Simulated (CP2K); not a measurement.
# CsI (Pm-3m) in CP2K: notebook

One crystal, CsI, is run at these levels: LDA; tasks: single point, equation of state.

All numbers are computed with CP2K 2026.2; they aren't measurements. Logs are shortened: lines on timing, memory, paths and dates and some standing lists are left out, and cuts for length are marked.

**1. The structure**

The structure is cubic, space group Pm-3m (No. 221). Conventional cell: a = 4.567 Å, b = 4.567 Å, c = 4.567 Å, α = 90.00°, β = 90.00°, γ = 90.00°. Cs (site symmetry m-3m) has 8 I at 3.95 Å as nearest neighbours. I (site symmetry m-3m) has 8 Cs at 3.95 Å as nearest neighbours.

**2. Single point, LDA, 47.62 Å³/atom**

csi_eos.inp

```
&GLOBAL
  PROJECT csi_eos
  RUN_TYPE ENERGY_FORCE
  PRINT_LEVEL LOW
&END GLOBAL
&FORCE_EVAL
  METHOD QS
  STRESS_TENSOR ANALYTICAL
  &DFT
    BASIS_SET_FILE_NAME BASIS_MOLOPT_UZH
    POTENTIAL_FILE_NAME GTH_POTENTIALS
    &MGRID
      CUTOFF 450
      REL_CUTOFF 60
      NGRIDS 4
    &END MGRID
    &QS
      METHOD GPW
      EPS_DEFAULT 1.0E-9
    &END QS
    &KPOINTS
      SCHEME MONKHORST-PACK 6 6 6
      GAMMA_CENTERED T
      SYMMETRY T
      SYMMETRY_BACKEND SPGLIB
    &END KPOINTS
    &SCF
      SCF_GUESS ATOMIC
      EPS_SCF 1.0E-6
      MAX_SCF 100
      ADDED_MOS 10
      CHOLESKY OFF
      EPS_EIGVAL 1.0E-7
      &DIAGONALIZATION ON
        ALGORITHM STANDARD
      &END DIAGONALIZATION
      &MIXING ON
        METHOD BROYDEN_MIXING
        ALPHA 0.4
        BETA 1.5
        NBUFFER 8
      &END MIXING
      &SMEAR ON
        METHOD FERMI_DIRAC
        ELECTRONIC_TEMPERATURE [K] 580.226
      &END SMEAR
    &END SCF
    &XC
      &XC_FUNCTIONAL
        &LDA_X
        &END LDA_X
        &LDA_C_PW
        &END LDA_C_PW
      &END XC_FUNCTIONAL
    &END XC
    &PRINT
      &KPOINTS ON
      &END KPOINTS
      &MULLIKEN ON
      &END MULLIKEN
      &MO ON
        ENERGIES T
        OCCUPATION_NUMBERS T
        &EACH
          QS_SCF 0
        &END EACH
        ADD_LAST NUMERIC
      &END MO
    &END PRINT
  &END DFT
  &SUBSYS
    &CELL
      A 4.5667000000 0.0000000000 0.0000000000
      B 0.0000000000 4.5667000000 0.0000000000
      C 0.0000000000 0.0000000000 4.5667000000
      PERIODIC XYZ
    &END CELL
    &COORD
      SCALED
      Cs  0.0000000000 0.0000000000 0.0000000000
      I   0.5000000000 0.5000000000 0.5000000000
    &END COORD
    &KIND Cs
      BASIS_SET TZVP-MOLOPT-PBE-GTH-q9
      POTENTIAL GTH-PADE-q9
    &END KIND
    &KIND I
      BASIS_SET TZVP-MOLOPT-PBE-GTH-q7
      POTENTIAL GTH-PADE-q7
    &END KIND
    &PRINT
      &ATOMIC_COORDINATES ON
      &END ATOMIC_COORDINATES
      &CELL ON
      &END CELL
    &END PRINT
  &END SUBSYS
  &PRINT
    &FORCES ON
    &END FORCES
    &STRESS_TENSOR ON
    &END STRESS_TENSOR
  &END PRINT
&END FORCE_EVAL
```

Potentials or basis: GTH_POTENTIALS Cs GTH-PADE-q9, I GTH-PADE-q7; TZVP-MOLOPT-PBE-GTH basis.

Run with:

```console
> OMP_NUM_THREADS=2 cp2k.psmp -i csi_eos.inp -o csi_eos.out
```

csi_eos.out:

```text

 CP2K| version string:                                       CP2K version 2026.2
 CP2K| Input file name                                               csi_eos.inp

 GLOBAL| Force Environment number                                              1
 GLOBAL| Basis set file name                                    BASIS_MOLOPT_UZH
 GLOBAL| Potential file name                                      GTH_POTENTIALS
 GLOBAL| MM Potential file name                                     MM_POTENTIAL
 GLOBAL| Coordinate file name                                      __STD_INPUT__
 GLOBAL| Method name                                                        CP2K
 GLOBAL| Project name                                                    csi_eos
 GLOBAL| Run type                                                   ENERGY_FORCE
 GLOBAL| FFT library                                                       FFTW3
[... 5 lines left out ...]
 GLOBAL| Global print level                                                  LOW
 GLOBAL| Total number of message passing processes                             1
 GLOBAL| Number of threads for this process                                    2
 GLOBAL| CPU model name                                                  UNKNOWN

 CELL| Volume [angstrom^3]:                                            95.237382
 CELL| Vector a [angstrom]:       4.567     0.000     0.000   |a| =     4.566700
 CELL| Vector b [angstrom]:       0.000     4.567     0.000   |b| =     4.566700
 CELL| Vector c [angstrom]:       0.000     0.000     4.567   |c| =     4.566700
 CELL| Angle (b,c), alpha [degree]:                                    90.000000
 CELL| Angle (a,c), beta  [degree]:                                    90.000000
 CELL| Angle (a,b), gamma [degree]:                                    90.000000
 CELL| Numerically orthorhombic:                                             YES
 CELL| Periodicity                                                           XYZ

 CELL_REF| Volume [angstrom^3]:                                        95.237382
 CELL_REF| Vector a [angstrom     4.567     0.000     0.000   |a| =     4.566700
 CELL_REF| Vector b [angstrom     0.000     4.567     0.000   |b| =     4.566700
 CELL_REF| Vector c [angstrom     0.000     0.000     4.567   |c| =     4.566700
 CELL_REF| Angle (b,c), alpha [degree]:                                90.000000
 CELL_REF| Angle (a,c), beta  [degree]:                                90.000000
 CELL_REF| Angle (a,b), gamma [degree]:                                90.000000
 CELL_REF| Numerically orthorhombic:                                         YES
 CELL_REF| Periodicity                                                       XYZ

[... 8 lines left out ...]
 TOTAL NUMBERS AND MAXIMUM NUMBERS

  Total number of            - Atomic kinds:                                   2
                             - Atoms:                                          2
                             - Shell sets:                                     2
                             - Shells:                                        15
                             - Primitive Cartesian functions:                 10
                             - Cartesian basis functions:                     37
                             - Spherical basis functions:                     35

  Maximum angular momentum of- Orbital basis functions:                        2
                             - Local part of the GTH pseudopotential:          2
                             - Non-local part of the GTH pseudopotential:      4

 MODULE QUICKSTEP: ATOMIC COORDINATES IN ANGSTROM

   Atom Kind Element         X             Y             Z       Z(eff)     Mass
      1    1 Cs   55      0.000000      0.000000      0.000000   9.0000 132.9055
      2    2 I    53      2.283350      2.283350      2.283350   7.0000 126.9045

 SCF PARAMETERS         Density guess:                                    ATOMIC
                        --------------------------------------------------------
                        max_scf:                                             100
[... 7 lines left out ...]
                        --------------------------------------------------------
                        level_shift [a.u.]:                             0.000000
                        added MOs                                        10    0
                        --------------------------------------------------------
                        Mixing method:                            BROYDEN_MIXING
[... 11 lines left out ...]
 *******************************************************************************
 BRILLOUIN| K-point scheme                                        Monkhorst-Pack
 BRILLOUIN| K-Point grid                                             6    6    6
 BRILLOUIN| Gamma-centered k-point mesh                                     ON
[... 57 lines left out ...]
  Electronic entropic energy:                                  -0.00000000000000
  Fermi energy:                                                 0.11455186079618

  Total energy:                                               -31.87907616880054
  Total energy (extrapolated to T->0):                        -31.87907616880054

 MO| EIGENVALUES AND OCCUPATION NUMBERS FOR K POINT 1
 MO|
 MO|  Index      Eigenvalue [a.u.]        Eigenvalue [eV]             Occupation
 MO|      1              -0.694329             -18.893664               2.000000
 MO|      2              -0.325790              -8.865190               2.000000
 MO|      3              -0.209428              -5.698834               2.000000
 MO|      4              -0.209428              -5.698834               2.000000
 MO|      5              -0.209059              -5.688798               2.000000
 MO|      6               0.022226               0.604788               2.000000
[... 10 lines left out ...]
 MO|     17               0.549261              14.946144               0.000000
 MO|     18               0.601219              16.360011               0.000000
 MO| Sum:                                                              16.000000
 MO| E(Fermi):            0.114552 a.u.          3.117115 eV
 MO| Band gap:            0.236431 a.u.          6.433623 eV

 MO| EIGENVALUES AND OCCUPATION NUMBERS FOR K POINT 2
 MO|
 MO|  Index      Eigenvalue [a.u.]        Eigenvalue [eV]             Occupation
 MO|      1              -0.694758             -18.905320               2.000000
 MO|      2              -0.328218              -8.931273               2.000000
 MO|      3              -0.211341              -5.750889               2.000000
 MO|      4              -0.208426              -5.671555               2.000000
 MO|      5              -0.202240              -5.503233               2.000000
 MO|      6               0.022991               0.625612               2.000000
[... 10 lines left out ...]
 MO|     17               0.538851              14.662894               0.000000
 MO|     18               0.576582              15.689593               0.000000
 MO| Sum:                                                              16.000000
 MO| E(Fermi):            0.114552 a.u.          3.117115 eV
 MO| Band gap:            0.201184 a.u.          5.474494 eV
[... 252 lines left out ...]
 MO|      4              -0.203696              -5.542850               2.000000
 MO|      5              -0.202376              -5.506940               2.000000
 MO|      6               0.011139               0.303103               2.000000
[... 10 lines left out ...]
 MO|     17               0.522939              14.229885               0.000000
 MO|     18               0.536465              14.597953               0.000000
 MO| Sum:                                                              16.000000
 MO| E(Fermi):            0.114552 a.u.          3.117115 eV

 MO| EIGENVALUES AND OCCUPATION NUMBERS FOR K POINT 14
 MO|
 MO|  Index      Eigenvalue [a.u.]        Eigenvalue [eV]             Occupation
 MO|      1              -0.696081             -18.941318               2.000000
 MO|      2              -0.332754              -9.054704               2.000000
 MO|      3              -0.203213              -5.529696               2.000000
 MO|      4              -0.201025              -5.470173               2.000000
 MO|      5              -0.201025              -5.470173               2.000000
 MO|      6               0.038211               1.039771               2.000000
[... 10 lines left out ...]
 MO|     17               0.507600              13.812497               0.000000
 MO|     18               0.575372              15.656669               0.000000
 MO| Sum:                                                              16.000000
 MO| E(Fermi):            0.114552 a.u.          3.117115 eV

 [... the levels of further k-points ...]

 !-----------------------------------------------------------------------------!
                     Mulliken Population Analysis

 #  Atom  Element  Kind  Atomic population                           Net charge
       1     Cs       1          8.464481                              0.535519
       2     I        2          7.535519                             -0.535519
 # Total charge                             16.000000                 -0.000000

 !-----------------------------------------------------------------------------!

 ENERGY| Total FORCE_EVAL ( QS ) energy [hartree]            -31.879069645356310

 FORCES| Atomic forces [hartree/bohr]
 FORCES|   Atom     x               y               z               |f|
 FORCES|      1 -1.68666224E-09 -1.68675264E-09 -1.68672406E-09   2.92147258E-09
 FORCES|      2 -1.19000576E-10 -1.18915521E-10 -1.18948974E-10   2.06036154E-10
 FORCES| Sum    -1.80566281E-09 -1.80566816E-09 -1.80567303E-09
 FORCES| Total atomic force                                       3.12750872E-09

 STRESS| Analytical stress tensor [bar]
 STRESS|                        x                   y                   z
 STRESS|      x       -1.08264524805E+04  -4.08323690294E-04  -4.08416486541E-04
 STRESS|      y       -4.08323690294E-04  -1.08264524805E+04  -4.08387515488E-04
 STRESS|      z       -4.08416486541E-04  -4.08387515488E-04  -1.08264524805E+04
 STRESS| 1/3 Trace                                            -1.08264524805E+04
 STRESS| Determinant                                          -1.26899094186E+12

 STRESS| Eigenvectors and eigenvalues of the analytical stress tensor [bar]
 STRESS|                        1                   2                   3
 STRESS| Eigenvalues  -1.08264532972E+04  -1.08264520722E+04  -1.08264520721E+04
 STRESS|      x           0.577362795271      0.707108188243     -0.408228138125
 STRESS|      y           0.577321826986     -0.707105372142     -0.408290951128
 STRESS|      z           0.577366184256     -0.000052990298      0.816485325324
```

Wall time 7 s (2 threads of Arm Neoverse V1, shared host); peak memory 0.3 GiB.

Results:

```yaml
Free_energy: -867.4736 eV
Pressure: -1.1 GPa
Band_gap_on_the_k_mesh: 3.55 eV, indirect (least direct gap 3.65 eV)
Mulliken_charges: Cs +0.54; I -0.54 e
```

Caveat: Mulliken charges move with the basis; spin-orbit coupling is left out, which moves the levels of the heavy elements; the basis of atomic orbitals isn't converged, which shifts pressures, moduli and gaps.

**3. Single point, LDA, 46.67 Å³/atom (volume scaled by 0.98)**

Edit csi_eos.inp of step 2 so:

```diff
@@ -11,2 +11,3 @@
     POTENTIAL_FILE_NAME GTH_POTENTIALS
+    WFN_RESTART_FILE_NAME previous-RESTART.kp
     &MGRID
@@ -27,3 +28,3 @@
     &SCF
-      SCF_GUESS ATOMIC
+      SCF_GUESS RESTART
       EPS_SCF 1.0E-6
@@ -72,5 +73,5 @@
     &CELL
-      A 4.5667000000 0.0000000000 0.0000000000
-      B 0.0000000000 4.5667000000 0.0000000000
-      C 0.0000000000 0.0000000000 4.5667000000
+      A 4.5360500832 0.0000000000 0.0000000000
+      B 0.0000000000 4.5360500832 0.0000000000
+      C 0.0000000000 0.0000000000 4.5360500832
       PERIODIC XYZ
```

Potentials or basis: GTH_POTENTIALS Cs GTH-PADE-q9, I GTH-PADE-q7; TZVP-MOLOPT-PBE-GTH basis.

Run with:

```console
> OMP_NUM_THREADS=2 cp2k.psmp -i csi_eos.inp -o csi_eos.out
```

It took 6.1 s on 2 threads of Arm Neoverse V1, shared host; peak memory 0.3 GiB.

The run converged. Its results:

| Quantity | Value |
| --- | --- |
| Free energy | -867.4852 eV |
| Pressure | -0.9 GPa |
| Band gap on the k mesh | 3.62 eV, indirect (least direct gap 3.72 eV) |
| Mulliken charges | Cs +0.53; I -0.53 e |

Caveat: Mulliken charges move with the basis; spin-orbit coupling is left out, which moves the levels of the heavy elements; the basis of atomic orbitals isn't converged, which shifts pressures, moduli and gaps.

**4. Single point, LDA, 48.57 Å³/atom (volume scaled by 1.02)**

Edit csi_eos.inp of step 3 so:

```diff
@@ -73,5 +73,5 @@
     &CELL
-      A 4.5360500832 0.0000000000 0.0000000000
-      B 0.0000000000 4.5360500832 0.0000000000
-      C 0.0000000000 0.0000000000 4.5360500832
+      A 4.5969439277 0.0000000000 0.0000000000
+      B 0.0000000000 4.5969439277 0.0000000000
+      C 0.0000000000 0.0000000000 4.5969439277
       PERIODIC XYZ
```

Run with:

```console
> OMP_NUM_THREADS=2 cp2k.psmp -i csi_eos.inp -o csi_eos.out
```

Run time: 5.7 s. Hardware: 2 threads of Arm Neoverse V1, shared host; peak memory 0.3 GiB.

It converged, with:

| Property | Result |
| --- | --- |
| Free energy | -867.4596 eV |
| Pressure | -1.3 GPa |
| Band gap on the k mesh | 3.49 eV, indirect (least direct gap 3.59 eV) |
| Mulliken charges | Cs +0.54; I -0.54 e |

Caveat: Mulliken charges move with the basis; spin-orbit coupling is left out, which moves the levels of the heavy elements; the basis of atomic orbitals isn't converged, which shifts pressures, moduli and gaps.

**5. Single point, LDA, 45.71 Å³/atom (volume scaled by 0.96)**

Edit csi_eos.inp of step 4 so:

```diff
@@ -73,5 +73,5 @@
     &CELL
-      A 4.5969439277 0.0000000000 0.0000000000
-      B 0.0000000000 4.5969439277 0.0000000000
-      C 0.0000000000 0.0000000000 4.5969439277
+      A 4.5049802719 0.0000000000 0.0000000000
+      B 0.0000000000 4.5049802719 0.0000000000
+      C 0.0000000000 0.0000000000 4.5049802719
       PERIODIC XYZ
```

Run with:

```console
> OMP_NUM_THREADS=2 cp2k.psmp -i csi_eos.inp -o csi_eos.out
```

It took 9.4 s on 2 threads of Arm Neoverse V1, shared host; peak memory 0.3 GiB.

It converged, with:

| Property | Result |
| --- | --- |
| Free energy | -867.4939 eV |
| Pressure | -0.6 GPa |
| Band gap on the k mesh | 3.70 eV, indirect (least direct gap 3.79 eV) |
| Mulliken charges | Cs +0.53; I -0.53 e |

Caveat: Mulliken charges move with the basis; spin-orbit coupling is left out, which moves the levels of the heavy elements; the basis of atomic orbitals isn't converged, which shifts pressures, moduli and gaps.

**6. Single point, LDA, 49.52 Å³/atom (volume scaled by 1.04)**

Edit csi_eos.inp of step 5 so:

```diff
@@ -73,5 +73,5 @@
     &CELL
-      A 4.5049802719 0.0000000000 0.0000000000
-      B 0.0000000000 4.5049802719 0.0000000000
-      C 0.0000000000 0.0000000000 4.5049802719
+      A 4.6267950494 0.0000000000 0.0000000000
+      B 0.0000000000 4.6267950494 0.0000000000
+      C 0.0000000000 0.0000000000 4.6267950494
       PERIODIC XYZ
```

Potentials or basis: GTH_POTENTIALS Cs GTH-PADE-q9, I GTH-PADE-q7; TZVP-MOLOPT-PBE-GTH basis.

Run with:

```console
> OMP_NUM_THREADS=2 cp2k.psmp -i csi_eos.inp -o csi_eos.out
```

Wall time 5.5 s (2 threads of Arm Neoverse V1, shared host); peak memory 0.3 GiB.

The run converged. Its results:

```
Free energy            : -867.4434 eV
Pressure               : -1.4 GPa
Band gap on the k mesh : 3.43 eV, indirect (least direct gap 3.53 eV)
Mulliken charges       : Cs +0.54; I -0.54 e
```

Caveat: Mulliken charges move with the basis; spin-orbit coupling is left out, which moves the levels of the heavy elements; the basis of atomic orbitals isn't converged, which shifts pressures, moduli and gaps.

**7. Single point, LDA, 44.76 Å³/atom (volume scaled by 0.94)**

Edit csi_eos.inp of step 6 so:

```diff
@@ -73,5 +73,5 @@
     &CELL
-      A 4.6267950494 0.0000000000 0.0000000000
-      B 0.0000000000 4.6267950494 0.0000000000
-      C 0.0000000000 0.0000000000 4.6267950494
+      A 4.4734758827 0.0000000000 0.0000000000
+      B 0.0000000000 4.4734758827 0.0000000000
+      C 0.0000000000 0.0000000000 4.4734758827
       PERIODIC XYZ
```

Run with:

```console
> OMP_NUM_THREADS=2 cp2k.psmp -i csi_eos.inp -o csi_eos.out
```

Wall time 6.3 s (2 threads of Arm Neoverse V1, shared host); peak memory 0.3 GiB.

Results (log left out):

* Free energy: -867.4994 eV
* Pressure: -0.3 GPa
* Band gap on the k mesh: 3.77 eV, indirect (least direct gap 3.86 eV)
* Mulliken charges: Cs +0.53; I -0.53 e

Caveat: Mulliken charges move with the basis; spin-orbit coupling is left out, which moves the levels of the heavy elements; the basis of atomic orbitals isn't converged, which shifts pressures, moduli and gaps.

**8. Single point, LDA, 50.48 Å³/atom (volume scaled by 1.06)**

Edit csi_eos.inp of step 7 so:

```diff
@@ -73,5 +73,5 @@
     &CELL
-      A 4.4734758827 0.0000000000 0.0000000000
-      B 0.0000000000 4.4734758827 0.0000000000
-      C 0.0000000000 0.0000000000 4.4734758827
+      A 4.6562658762 0.0000000000 0.0000000000
+      B 0.0000000000 4.6562658762 0.0000000000
+      C 0.0000000000 0.0000000000 4.6562658762
       PERIODIC XYZ
```

Run with:

```console
> OMP_NUM_THREADS=2 cp2k.psmp -i csi_eos.inp -o csi_eos.out
```

Run time: 6.3 s. Hardware: 2 threads of Arm Neoverse V1, shared host; peak memory 0.3 GiB.

The run converged. Its results:

```yaml
Free_energy: -867.4253 eV
Pressure: -1.6 GPa
Band_gap_on_the_k_mesh: 3.37 eV, indirect (least direct gap 3.48 eV)
Mulliken_charges: Cs +0.54; I -0.54 e
```

Caveat: Mulliken charges move with the basis; spin-orbit coupling is left out, which moves the levels of the heavy elements; the basis of atomic orbitals isn't converged, which shifts pressures, moduli and gaps.

**9. Equation of state, LDA**

Potentials or basis: GTH_POTENTIALS Cs GTH-PADE-q9, I GTH-PADE-q7; TZVP-MOLOPT-PBE-GTH basis.

This step only gathers the single runs of the series.

What came out:

| Item | Value |
| --- | --- |
| Equilibrium volume | 43.86 Å³/atom (rough: see the caveat) |
| Bulk modulus | 16.3 GPa (rough) |

Energy against volume, from the lowest point:
```
volume (Å³/atom)  energy (meV/atom)
          44.762               0.00
          45.714               2.76
          46.666               7.13
          47.619              12.92
          48.571              19.94
          49.523              28.04
          50.476              37.06
```

Caveat: the minimum lies near or beyond the end of the volumes run; the basis of atomic orbitals isn't converged, which shifts pressures, moduli and gaps. Spin-orbit coupling is left out, which matters for the levels of Cs, I.
